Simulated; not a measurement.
An input for the program (LaTe):

File run.py:

```python
import json

import ase.io
import numpy as np
import spglib
from ase.calculators.calculator import CalculationFailed, Calculator
from ase.stress import full_3x3_to_voigt_6_stress
from ase.units import GPa
from ase.eos import EquationOfState

import dft as az

class DftCalculator(Calculator):
    implemented_properties = ["energy", "free_energy", "forces", "stress", "magmom"]

    def calculate(self, atoms, properties, system_changes):
        super().calculate(atoms, properties, system_changes)
        structure = atoms.copy()
        structure.set_constraint()
        structure.set_momenta(None)
        structure.set_masses(None)
        outcome = (
            az.Crystal.from_ase(structure)
            .symmetry(detect=False)
            .calculation()
            .basis(xc_grid=2)
            .kpoints(7, 7, 7)
            .functional("pbe")
            .pseudopotentials(kind="nc_fr", accuracy="stringent")
            .spin("noncollinear", soc=True)
            .scf(tolerance=2e-10)
            .occupations(method="cold", width=0.01)
            .forces()
            .stress()
            .run(threads=2)
        )
        if not outcome.report["converged"]:
            raise CalculationFailed("SCF not converged")
        report = outcome.report
        self.results = {
            "free_energy": report["lagrangian_ev"],
            "energy": report["lagrangian_ev"],
            "forces": np.array(report["forces_ev_ang"]),
            "stress": -GPa * full_3x3_to_voigt_6_stress(report["stress_gpa"]),
            "magmom": report["magnetization_mub"],
        }

np.set_printoptions(precision=5, suppress=True, linewidth=110)
atoms = ase.io.read("LaTe.cif")
cell, frac, numbers = spglib.find_primitive((atoms.cell[:], atoms.get_scaled_positions(), atoms.numbers), symprec=1e-5)
atoms = ase.Atoms(numbers, cell=cell, scaled_positions=frac, pbc=True)
atoms.calc = DftCalculator()
cell = atoms.cell.copy()
volumes, energies = [], []
for x in (0.94, 0.96, 0.98, 1.0, 1.02, 1.04, 1.06):
    atoms.set_cell(cell * x ** (1 / 3), scale_atoms=True)
    volumes.append(atoms.get_volume() / len(atoms))
    energies.append(atoms.get_potential_energy() / len(atoms))
    print(f"x {x:.2f}  V = {volumes[-1]:.4f} A^3/atom  E = {energies[-1]:.6f} eV/atom  P = {-atoms.get_stress()[:3].mean() / GPa:.3f} GPa")
v0, e0, b0 = EquationOfState(volumes, energies, eos="birch").fit()
print(f"V0 = {v0:.4f} A^3/atom, E0 = {e0:.6f} eV/atom, B0 = {b0 / GPa:.2f} GPa")
```

Contents of LaTe.cif:

```cif
data_LaTe
_cell_length_a 6.43600000
_cell_length_b 6.43600000
_cell_length_c 6.43600000
_cell_angle_alpha 90.00000000
_cell_angle_beta 90.00000000
_cell_angle_gamma 90.00000000
_space_group_name_H-M_alt 'Fm-3m'
_space_group_name_Hall '-F 4 2 3'
_space_group_IT_number 225
loop_
_space_group_symop_operation_xyz
'x,y,z'
'-x,-y,-z'
'-y,x,z'
'y,-x,-z'
'-x,-y,z'
'x,y,-z'
'y,-x,z'
'-y,x,-z'
'x,-y,-z'
'-x,y,z'
'-y,-x,-z'
'y,x,z'
'-x,y,-z'
'x,-y,z'
'y,x,-z'
'-y,-x,z'
'z,x,y'
'-z,-x,-y'
'z,-y,x'
'-z,y,-x'
'z,-x,-y'
'-z,x,y'
'z,y,-x'
'-z,-y,x'
'-z,x,-y'
'z,-x,y'
'-z,-y,-x'
'z,y,x'
'-z,-x,y'
'z,x,-y'
'-z,y,x'
'z,-y,-x'
'y,z,x'
'-y,-z,-x'
'x,z,-y'
'-x,-z,y'
'-y,z,-x'
'y,-z,x'
'-x,z,y'
'x,-z,-y'
'-y,-z,x'
'y,z,-x'
'-x,-z,-y'
'x,z,y'
'y,-z,-x'
'-y,z,x'
'x,-z,y'
'-x,z,-y'
'x,y+1/2,z+1/2'
'-x,-y+1/2,-z+1/2'
'-y,x+1/2,z+1/2'
'y,-x+1/2,-z+1/2'
'-x,-y+1/2,z+1/2'
'x,y+1/2,-z+1/2'
'y,-x+1/2,z+1/2'
'-y,x+1/2,-z+1/2'
'x,-y+1/2,-z+1/2'
'-x,y+1/2,z+1/2'
'-y,-x+1/2,-z+1/2'
[... 41 lines left out ...]
'-x+1/2,-y,z+1/2'
'x+1/2,y,-z+1/2'
'y+1/2,-x,z+1/2'
'-y+1/2,x,-z+1/2'
'x+1/2,-y,-z+1/2'
'-x+1/2,y,z+1/2'
'-y+1/2,-x,-z+1/2'
'y+1/2,x,z+1/2'
'-x+1/2,y,-z+1/2'
'x+1/2,-y,z+1/2'
'y+1/2,x,-z+1/2'
'-y+1/2,-x,z+1/2'
'z+1/2,x,y+1/2'
'-z+1/2,-x,-y+1/2'
'z+1/2,-y,x+1/2'
'-z+1/2,y,-x+1/2'
'z+1/2,-x,-y+1/2'
'-z+1/2,x,y+1/2'
'z+1/2,y,-x+1/2'
'-z+1/2,-y,x+1/2'
'-z+1/2,x,-y+1/2'
'z+1/2,-x,y+1/2'
'-z+1/2,-y,-x+1/2'
'z+1/2,y,x+1/2'
'-z+1/2,-x,y+1/2'
'z+1/2,x,-y+1/2'
'-z+1/2,y,x+1/2'
'z+1/2,-y,-x+1/2'
'y+1/2,z,x+1/2'
'-y+1/2,-z,-x+1/2'
'x+1/2,z,-y+1/2'
'-x+1/2,-z,y+1/2'
'-y+1/2,z,-x+1/2'
'y+1/2,-z,x+1/2'
'-x+1/2,z,y+1/2'
'x+1/2,-z,-y+1/2'
'-y+1/2,-z,x+1/2'
'y+1/2,z,-x+1/2'
'-x+1/2,-z,-y+1/2'
'x+1/2,z,y+1/2'
'y+1/2,-z,-x+1/2'
'-y+1/2,z,x+1/2'
'x+1/2,-z,y+1/2'
'-x+1/2,z,-y+1/2'
'x+1/2,y+1/2,z'
'-x+1/2,-y+1/2,-z'
'-y+1/2,x+1/2,z'
'y+1/2,-x+1/2,-z'
'-x+1/2,-y+1/2,z'
'x+1/2,y+1/2,-z'
'y+1/2,-x+1/2,z'
'-y+1/2,x+1/2,-z'
'x+1/2,-y+1/2,-z'
'-x+1/2,y+1/2,z'
'-y+1/2,-x+1/2,-z'
'y+1/2,x+1/2,z'
'-x+1/2,y+1/2,-z'
'x+1/2,-y+1/2,z'
'y+1/2,x+1/2,-z'
'-y+1/2,-x+1/2,z'
'z+1/2,x+1/2,y'
'-z+1/2,-x+1/2,-y'
'z+1/2,-y+1/2,x'
'-z+1/2,y+1/2,-x'
'z+1/2,-x+1/2,-y'
'-z+1/2,x+1/2,y'
'z+1/2,y+1/2,-x'
'-z+1/2,-y+1/2,x'
'-z+1/2,x+1/2,-y'
'z+1/2,-x+1/2,y'
'-z+1/2,-y+1/2,-x'
'z+1/2,y+1/2,x'
'-z+1/2,-x+1/2,y'
'z+1/2,x+1/2,-y'
'-z+1/2,y+1/2,x'
'z+1/2,-y+1/2,-x'
'y+1/2,z+1/2,x'
'-y+1/2,-z+1/2,-x'
'x+1/2,z+1/2,-y'
'-x+1/2,-z+1/2,y'
'-y+1/2,z+1/2,-x'
'y+1/2,-z+1/2,x'
'-x+1/2,z+1/2,y'
'x+1/2,-z+1/2,-y'
'-y+1/2,-z+1/2,x'
'y+1/2,z+1/2,-x'
'-x+1/2,-z+1/2,-y'
'x+1/2,z+1/2,y'
'y+1/2,-z+1/2,-x'
'-y+1/2,z+1/2,x'
'x+1/2,-z+1/2,y'
'-x+1/2,z+1/2,-y'
loop_
_atom_site_label
_atom_site_type_symbol
_atom_site_symmetry_multiplicity
_atom_site_Wyckoff_symbol
_atom_site_fract_x
_atom_site_fract_y
_atom_site_fract_z
_atom_site_occupancy
La1 La 4 a 0.0000000000 0.0000000000 0.0000000000 1
Te1 Te 4 b 0.5000000000 0.0000000000 0.0000000000 1
```

Potentials or basis: PseudoDojo stringent.

Command:

```sh
$ python run.py
```

How does this run end?

The run stopped without a result. It printed:

Output:

```text
DeckWarning: basis.ecutwfc = 1496.626244 eV, auto-derived from the records' recommended cutoffs: set by La (normal level)
PlacementWarning: RAYON_NUM_THREADS=2 ignored (pool sized by the plan → 2); use plan(threads=…)
Traceback (most recent call last):
  File "run.py", line 60, in <module>
  File "run.py", line 36, in calculate
  [frames inside libraries left out]
```

Cost: the PBE equation of state with spin-orbit coupling behind this (2 atoms in its input) lasted 1.4 s of wall time on 2 threads of Arm Neoverse V1. The host was shared, and the program was a development build.
